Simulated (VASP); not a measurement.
# LiHS (P1) in VASP: further runs, part 2 of 2

VASP 6.6.1.

### Step 3. Electric field gradients, PBEsol

INCAR reads:

```
PREC = Accurate
ENCUT = 520
EDIFF = 1E-8
ISMEAR = 0
SIGMA = 0.01
LREAL = False
LASPH = True
NELM = 100
ALGO = Normal
ISIF = 2
LWAVE = False
LCHARG = False
GGA = PS
LEFG = True
NBANDS = 19
```

KPOINTS reads:

```
regular mesh
0
Gamma
  2 3 3
```

POSCAR reads:

```
LiHS
1.0
    6.1568700000      0.0000000000      0.0000000000
    0.0000000000      2.8092000000      2.7573900000
    0.0000000000     -2.8092000000      2.7573900000
Li H S
2 2 2
Direct
    0.5053200000      0.4776700000      0.4394600000
    0.0106500000      0.5209500000      0.5180700000
    0.2422000000      0.1254400000      0.0001400000
    0.7350100000      0.9820600000      0.0773500000
    0.7594000000      0.0307100000      0.4779200000
    0.2486400000      0.4225600000      0.9538400000
```

Potentials or basis: VASP PAW PBE potentials, release 64 (Li_sv, H, S).

Launch:

```bash
> cat potpaw_PBE.64/Li_sv/POTCAR potpaw_PBE.64/H/POTCAR potpaw_PBE.64/S/POTCAR > POTCAR
> mpirun -np 1 vasp_std > vasp.out
```

OUTCAR:

```text
PREC = Accurate
   ENCUT = 520
   EDIFF = 1E-8
   ISMEAR = 0
   LREAL = False
   LASPH = True
   NELM = 100
   ISIF = 2
   GGA = PS

 ion  position               nearest neighbor table
   1  0.505  0.478  0.439-   5 2.36   6 2.49   6 2.58   5 2.68
   2  0.011  0.521  0.518-   6 2.29   5 2.48   5 2.54   6 2.68
   3  0.242  0.125  0.000-   6 1.19
   4  0.735  0.982  0.077-   5 1.59
   5  0.759  0.031  0.478-   4 1.59   1 2.36   2 2.48   2 2.54   1 2.68
   6  0.249  0.423  0.954-   3 1.19   2 2.29   1 2.49   1 2.58   2 2.68

  LATTYP: Found a base centered orthorhombic cell.
 ALAT       =     5.5147800000
 B/A-ratio  =     1.0187895075
 C/A-ratio  =     1.1164307552

  Lattice vectors:

 A1 = (   0.0000000000,   2.8092000000,   2.7573900000)
 A2 = (   0.0000000000,  -2.8092000000,   2.7573900000)
 A3 = (   6.1568700000,   0.0000000000,   0.0000000000)

Analysis of symmetry for initial positions (statically):
=====================================================================
 Subroutine PRICEL returns:
 Original cell was already a primitive cell.

 Routine SETGRP: Setting up the symmetry group for a
 base centered orthorhombic supercell.

 Subroutine GETGRP returns: Found  1 space group operations
 (whereof  1 operations were pure point group operations)
 out of a pool of  8 trial point group operations.

The static configuration has the point symmetry C_1 .

Analysis of symmetry for dynamics (positions and initial velocities):
=====================================================================
 Subroutine PRICEL returns:
 Original cell was already a primitive cell.

 Routine SETGRP: Setting up the symmetry group for a
 base centered orthorhombic supercell.

 Subroutine GETGRP returns: Found  1 space group operations
 (whereof  1 operations were pure point group operations)
 out of a pool of  8 trial point group operations.

The dynamic configuration has the point symmetry C_1 .

 Subroutine INISYM returns: Found  1 space group operations
 (whereof  1 operations are pure point group operations),
 and found     1 'primitive' translations

----------------------------------------------------------------------------------------

                                     Primitive cell

  volume of cell :      95.3830

  direct lattice vectors                    reciprocal lattice vectors
     6.156870000  0.000000000  0.000000000     0.162420191  0.000000000  0.000000000
     0.000000000  2.809200000  2.757390000     0.000000000  0.177986615  0.181330896
     0.000000000 -2.809200000  2.757390000     0.000000000 -0.177986615  0.181330896

  length of vectors
     6.156870000  3.936344021  3.936344021     0.162420191  0.254086854  0.254086854

  position of ions in fractional coordinates (direct lattice)
     0.505320000  0.477670000  0.439460000
[... 92 lines left out ...]
  volume/ion in A,a.u.               =      15.90       107.28
  Fermi-wavevector in a.u.,A,eV,Ry     =   0.972586  1.837920 12.870063  0.945923
  Thomas-Fermi vector in A             =   2.102896
   LORBIT       =      0    0 simple, 1 ext, 2 COOP (PROOUT), +10 PAW based schemes
   GGA     = PS    functional components
   LHFCALC =     F    Hartree Fock is set to
   AEXX    =    0.0000 exact exchange contribution
   IVDW    =     0    specifies the selected vdW correction
   LEPSILON=     F    determine dielectric tensor
   LRPA    =     F    only Hartree local field effects (RPA)
 non-spin polarized calculation
 Gauss-broadening in eV      SIGMA  =   0.01
  energy-cutoff  :      520.00
  volume of cell :       95.38
 maximum number of plane-waves:      2595
 NGX is ok and might be reduce to    48
   NGX = 23   NGY = 15   NGZ = 15

 number of electron      20.0000002 magnetization

 Free energy of the ion-electron system (eV)
  ---------------------------------------------------
  ext. energy  EPLUGINS =         0.00000000
  ---------------------------------------------------
  free energy    TOTEN  =       -22.81678420 eV

  energy without entropy =      -22.81678420  energy(sigma->0) =      -22.81678420

 E-fermi :   0.3692     XC(G=0):  -7.9036

 val. band max:        0.2763931991   @ k =   0.0000   0.0000   0.0000
 cond. band min:       2.3060331037   @ k =   0.0000   0.0000   0.0000
 fundamental gap:      2.0296399046
 Fermi energy:         0.3691574491

 k-point     1 :       0.0000    0.0000    0.0000
  band No.  band energies     occupation
      1     -43.5005      2.00000
      2     -43.3788      2.00000
      3     -12.3572      2.00000
      4     -11.2852      2.00000
      5      -3.5321      2.00000
      6      -2.3022      2.00000
[... 197 lines left out ...]
      6      -4.0685      2.00000
[... 11 lines left out ...]
     18       9.5144      0.00000
     19       9.9515      0.00000

------------------------ aborting loop because EDIFF is reached ----------------------------------------

  FORCE on cell =-STRESS in cart. coord.  units (eV):
  Direction    XX          YY          ZZ          XY          YZ          ZX
  --------------------------------------------------------------------------------------
  -------------------------------------------------------------------------------------
  Total       -0.1618246      2.7944840     -0.6193369     -0.0671800      5.6731473     -0.1579510
  in kB       -2.7182187     46.9398154    -10.4031935     -1.1284435     95.2936159     -2.6531518
  external PRESSURE =      11.2728011 kB  Pullay stress =       0.0000000 kB

 VOLUME and BASIS-vectors are now :
 -----------------------------------------------------------------------------
  energy-cutoff  :      520.00
  volume of cell :       95.38
      direct lattice vectors                 reciprocal lattice vectors
     6.156870000  0.000000000  0.000000000     0.162420191  0.000000000  0.000000000
     0.000000000  2.809200000  2.757390000     0.000000000  0.177986615  0.181330896
     0.000000000 -2.809200000  2.757390000     0.000000000 -0.177986615  0.181330896

 POSITION                                       TOTAL-FORCE (eV/Angst)
 -----------------------------------------------------------------------------------
      3.11119      0.10734      2.52889        -0.084925      0.042462      0.266836
      0.06557      0.00809      2.86498        -0.283999      0.356270     -0.324149
      1.49119      0.35199      0.34627        -0.253252     -4.977158     -3.749480
      4.52536      2.54151      2.92121         0.287902     -1.896744      2.309456
      4.67553     -1.25630      1.40249        -0.206119      1.629941     -2.649852
      1.53084     -1.49247      3.79527         0.540392      4.845230      4.147189
 -----------------------------------------------------------------------------------
    total drift:                               -0.000105     -0.000805      0.000235

  FREE ENERGIE OF THE ION-ELECTRON SYSTEM (eV)
  ---------------------------------------------------
  free  energy   TOTEN  =       -22.8167841998 eV

  energy  without entropy=      -22.8167841998  energy(sigma->0) =      -22.81678420

 Electric field gradients (V/A^2)
---------------------------------------------------------------------
 ion       V_xx      V_yy      V_zz      V_xy      V_xz      V_yz
---------------------------------------------------------------------
   1      -0.118    -0.106     0.224     0.308    -0.051     0.112
   2       0.034    -0.131     0.097     0.453    -0.097     0.028
   3     -24.201    23.487     0.714     1.880     1.500    34.060
   4      -2.885     0.692     2.194    -0.300     0.460    -3.895
   5    -114.152    18.666    95.486   -17.249    28.145  -154.137
   6     -58.350    52.649     5.701     6.986     0.792    68.638
---------------------------------------------------------------------

 Electric field gradients after diagonalization (V/A^2)
 (convention: |V_zz| > |V_xx| > |V_yy|)
----------------------------------------------------------------------
 ion       V_xx      V_yy      V_zz     asymmetry (V_yy - V_xx)/ V_zz
----------------------------------------------------------------------
   1       0.270     0.170    -0.440       0.226
   2       0.422     0.099    -0.520       0.620
   3     -24.309   -23.785    48.093       0.011
   4      -2.930    -2.515     5.445       0.076
   5    -118.221  -100.933   219.154       0.079
   6     -59.317   -42.634   101.951       0.164
----------------------------------------------------------------------

           NMR quadrupolar parameters

 Cq : quadrupolar parameter    Cq=e*Q*V_zz/h
 eta: asymmetry parameters     (V_yy - V_xx)/ V_zz
 Q  : nuclear electric quadrupole moment in mb (millibarn)
----------------------------------------------------------------------
 ion       Cq(MHz)       eta       Q (mb)
----------------------------------------------------------------------
   1      -0.001       0.226       1.000
   2      -0.001       0.620       1.000
   3       0.116       0.011       1.000
   4       0.013       0.076       1.000
   5       0.530       0.079       1.000
   6       0.247       0.164       1.000
----------------------------------------------------------------------
```

OSZICAR:

```text
N       E                     dE             d eps       ncg     rms          rms(c)
DAV:   1     0.104386650684E+03    0.10439E+03   -0.83656E+03   380   0.975E+02
DAV:   2    -0.102540159111E+02   -0.11464E+03   -0.10875E+03   479   0.216E+02
DAV:   3    -0.232638632565E+02   -0.13010E+02   -0.12937E+02   666   0.582E+01
DAV:   4    -0.237092189966E+02   -0.44536E+00   -0.44395E+00   538   0.122E+01
DAV:   5    -0.237442372472E+02   -0.35018E-01   -0.35013E-01   586   0.264E+00    0.102E+01
DAV:   6    -0.229510578758E+02    0.79318E+00   -0.91029E-01   433   0.417E+00    0.619E+00
DAV:   7    -0.228147905674E+02    0.13627E+00   -0.56300E-01   487   0.339E+00    0.239E+00
DAV:   8    -0.228163742729E+02   -0.15837E-02   -0.84506E-02   454   0.150E+00    0.480E-01
DAV:   9    -0.228159454441E+02    0.42883E-03   -0.36143E-03   493   0.351E-01    0.222E-01
DAV:  10    -0.228167090482E+02   -0.76360E-03   -0.12358E-03   443   0.204E-01    0.379E-02
DAV:  11    -0.228167497922E+02   -0.40744E-04   -0.13187E-04   509   0.706E-02    0.475E-02
DAV:  12    -0.228167604632E+02   -0.10671E-04   -0.17947E-05   468   0.237E-02    0.135E-02
DAV:  13    -0.228167833519E+02   -0.22889E-04   -0.23443E-05   424   0.267E-02    0.911E-03
DAV:  14    -0.228167839581E+02   -0.60624E-06   -0.13218E-06   520   0.690E-03    0.158E-03
DAV:  15    -0.228167841893E+02   -0.23116E-06   -0.39585E-07   439   0.327E-03    0.345E-03
DAV:  16    -0.228167842179E+02   -0.28584E-07   -0.27279E-08   517   0.958E-04    0.769E-04
DAV:  17    -0.228167842072E+02    0.10680E-07   -0.99299E-09   371   0.543E-04    0.159E-04
DAV:  18    -0.228167841998E+02    0.74072E-08   -0.20629E-09   238   0.243E-04
   1 F= -.22816784E+02 E0= -.22816784E+02  d E =-.133112E-40
```

Run time: 10 s. Hardware: 1 thread of Intel Xeon 6975P-C (Granite Rapids), shared host; peak memory 0.19 GiB.

What came out:

```yaml
Free_energy: -22.8168 eV
Largest_force: 6.401 eV/Å
Band_gap_on_the_k_mesh: 2.03 eV, direct
```

Forces in eV/Å, atoms in the order of the input:
```
Li  -0.085  0.042  0.267
Li  -0.284  0.356 -0.324
H   -0.253 -4.977 -3.749
H    0.288 -1.897  2.309
S   -0.206  1.630 -2.650
S    0.540  4.845  4.147
```

Electric field gradients, principal values (V/Å²):
```csv
atom,Vxx,Vyy,Vzz
1 Li,0.170,0.270,-0.440
2 Li,0.099,0.422,-0.520
3 H,-23.785,-24.309,48.093
4 H,-2.515,-2.930,5.445
5 S,-100.933,-118.221,219.154
6 S,-42.634,-59.317,101.951
```

Caveat: the k mesh is coarse (spacing up to 0.53 Å⁻¹), so the values aren't converged; the cutoff is under 1.25 times the usual one of these potentials, so pressure, stress and relaxed cells hold a basis-set (Pulay) error; the PAW data sets were made with another functional, which shifts forces and pressure a little; an odd mesh through Γ misses points on the zone boundary, where band edges often lie.
